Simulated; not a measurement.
Theory: DFT PBE, scalar-relativistic, plane waves, PAW. Settings: cutoff 420 eV, Γ-centred meshes spaced at most about 0.3 Å⁻¹, and about 0.25 Å⁻¹ or finer for metals (2π included), Gaussian smearing. Collinear spin in cells that started with moments and kept them past the coarse steps, no spin elsewhere.

Temperature and zero-point effects are left out.

Compare these two cells of Ba₂RuO₄, each relaxed at this level.

A. (site moments Ru 1.4; O 0.3 (×2) μB)

Space group P4/mmm (No. 123). a = 4.625 Å, b = 4.625 Å, c = 6.813 Å, α = 90.00°, β = 90.00°, γ = 90.00°
```csv
atom,site,symmetry,x,y,z
Ba,1d,4/mmm,0.5000,0.5000,0.5000
Ba,1a,4/mmm,0.0000,0.0000,0.0000
Ru,1c,4/mmm,0.5000,0.5000,0.0000
O,2g,4mm,0.0000,0.0000,0.3936
O,2f,mmm.,0.5000,0.0000,0.0000
```

B. (site moments Ru 0.7; O 0.1 (×2) μB)

Space group I4/mmm (No. 139). a = 4.003 Å, b = 4.003 Å, c = 13.512 Å, α = 90.00°, β = 90.00°, γ = 90.00°
| atom | site | symmetry | x | y | z |
| --- | --- | --- | --- | --- | --- |
| Ba | 4e | 4mm | 0.0000 | 0.0000 | 0.3547 |
| Ru | 2a | 4/mmm | 0.0000 | 0.0000 | 0.0000 |
| O | 4e | 4mm | 0.0000 | 0.0000 | 0.1540 |
| O | 4c | mmm. | 0.0000 | 0.5000 | 0.0000 |

Question: Which is lower in energy, and by how much?

Answer: B is lower, by 1.18 eV/atom. A has space group P4/mmm (No. 123), 20.8 Å³/atom and no gap on its mesh; B has the K2NiF4 type, space group I4/mmm (No. 139), 15.5 Å³/atom and no gap. Counting O atoms around Ba and Ru (those within 1.25 times the shortest such distance or 1.15 times the sum of covalent radii; a plus sign parts nearer from farther groups; the shortest distance is added where it is long for a bond; a slash parts the counts of unlike sites), A has Ba 4+2/8+8 from 3.3 Å, Ru 4 and B has Ba 9, Ru 6. A holds O–O pairs (shortest 1.45 Å, as in peroxide); in B the shortest O–O distance is 2.83 Å. The denser one is the lower, and pressure would at first widen the difference. Origin: A was invented; B is a Materials Project cell, relaxed.

Another magnetic order may lie lower. Cells relaxed within their symmetry can be saddle points.

Time and hardware: of two of the runs behind this (PBE cell relaxation; inputs of 7 atoms), the shorter needed 5.2 min of wall time and the longer 18 min, on one thread of Intel Xeon Platinum 8259CL (Skylake/Cascade Lake). Launch command: `dft run input.yaml --threads 1 --pin off --max-ram 2560MiB --backend cpu --events-out ev --progress --plain --runs-dir out`. The hosts were shared with other jobs. The program was a development build.
